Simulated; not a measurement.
TiAu:

```
Au Ti
1.0
     2.98648    0.00000    0.00000
    -1.49324    2.58636    0.00000
     0.00000    0.00000    4.55402
Au Ti
1 1
Cartesian
  0.0000 1.7242 2.2770
  0.0000 0.0000 0.0000
```

Measurements of this composition are mostly on another form, of space group No. 51.

- Program: an electronic-structure code
- Task: relaxation of cell and atoms
- Functional: r2SCAN
- Potentials or basis: built-in PAW
- Cutoff: 500 eV (not typed: the program's choice for these potentials)
- k mesh: 10 × 10 × 6
- Occupations: fermi-dirac, width 0.05 eV
- Spin: no spin polarisation

At the start: volume 17.59 Å³/atom.

**Question.** How do energy, volume and symmetry change on relaxing?

**Answer.** It ends after 8 steps and the volume is 17.35 Å³/atom (-1.4 %); space group P-6m2 (No. 187, to 0.05 Å).

The path:
```tsv
step	energy change (eV)	largest force (eV/Å)	volume (Å³)
1	0.0000	0.0000	35.18
2	-0.0129	0.0000	34.38
3	-0.0142	0.0000	34.31
4	-0.0160	0.0000	34.33
5	-0.0173	0.0000	34.48
6	-0.0177	0.0000	34.69
7	-0.0177	0.0000	34.70
8	-0.0175	0.0000	34.70
```

Final structure:
```
Au Ti
1.0
     3.02710    0.00000    0.00000
    -1.51355    2.62155    0.00000
     0.00000    0.00000    4.37270
Au Ti
1 1
Direct
  0.33333 0.66667 0.50000
  0.00000 0.00000 0.00000
```

Caveat: the plane-wave basis is chosen anew once the cell has moved, so the energies of steps on either side of that aren't comparable; the PAW data sets come from PBE, with cores solved anew for the run's functional, which leaves a small shift of forces and pressure.

Timing: the r2SCAN cell relaxation behind this (2 atoms in its input) took 45 s of wall time on 2 threads of Arm Neoverse V1, with a peak memory of 0.46 GiB. The command was `dft run input.yaml --threads 2 --pin off --max-ram 5632MiB --backend cpu --events-out ev --progress --plain --runs-dir out`. The host was shared, and the program was a development build.
